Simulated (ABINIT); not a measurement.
Wanted: the native input for an ABINIT 10.8.3 (patched build) run.

- Task: single point
- Functional: PBE
- Potentials or basis: JTH PAW PBE v2.0
- Cutoff: 408 eV
- k mesh: 10 × 14 × 11
- Occupations: fermi-dirac, width 0.05 eV
- Spin: no spin polarisation
- Fine-grid cutoff: 816.342 eV

Si:

```
CELL_PARAMETERS angstrom
-0.38151 1.90030 1.97204
1.69610 0.02694 1.56359
1.96856 1.76430 -0.24552
ATOMIC_POSITIONS crystal
Si 0.00000 0.00000 0.00000
```

This isn't the form of Si at room conditions, which is diamond.

One way to write it, as run:

run.abi

```
# Pseudopotentials
pp_dirpath "./"
pseudos "Si.GGA_PBE-JTH.xml"

# Structure
acell 5.2252327481 4.3596187561 5.0169534906
rprim
    -0.1379750586     0.6872502533     0.7131970083
     0.7351937325     0.0116773527     0.6777564571
     0.7414927555     0.6645571296    -0.0924787278
ntypat 1
znucl 14
natom 1
typat 1
xred
     0.0000000000     0.0000000000     0.0000000000
chkprim 0
chksymtnons 0
tolsym 1.0e-6

# Plane-wave basis
ecut 15.0
pawecutdg 30.0
pawxcdev 0

# k points
kptopt 1
ngkpt 10 14 11
nshiftk 1
shiftk 0.0 0.0 0.0

# Exchange and correlation
ixc 11

# Bands and occupations
nband 6
occopt 3
tsmear 0.00183747

# SCF cycle
nstep 100
tolvrs 1.0e-9

# Output
iomode 3
prtwf 0
prtden 0
prteig 0
prtebands 0
enunit 1
```

Potentials or basis: JTH PAW PBE v2.0.

Command:

```sh
$ abinit run.abi > log 2>&1
```

It gave:

| Property | Result |
| --- | --- |
| Pressure | 15.2 GPa |
| Band gap on the k mesh | none (metal or under the smearing width) |
| Valence electrons inside the program's atomic spheres | Si 1.55 (radii [1.0104] Å) |

Caveat: so large a pressure means that the cell lies far from this level's equilibrium, or that cutoff or potentials fall short.

Run time: 23 s on 1 thread of Arm Neoverse V1, on a shared host, peak memory 0.11 GiB.
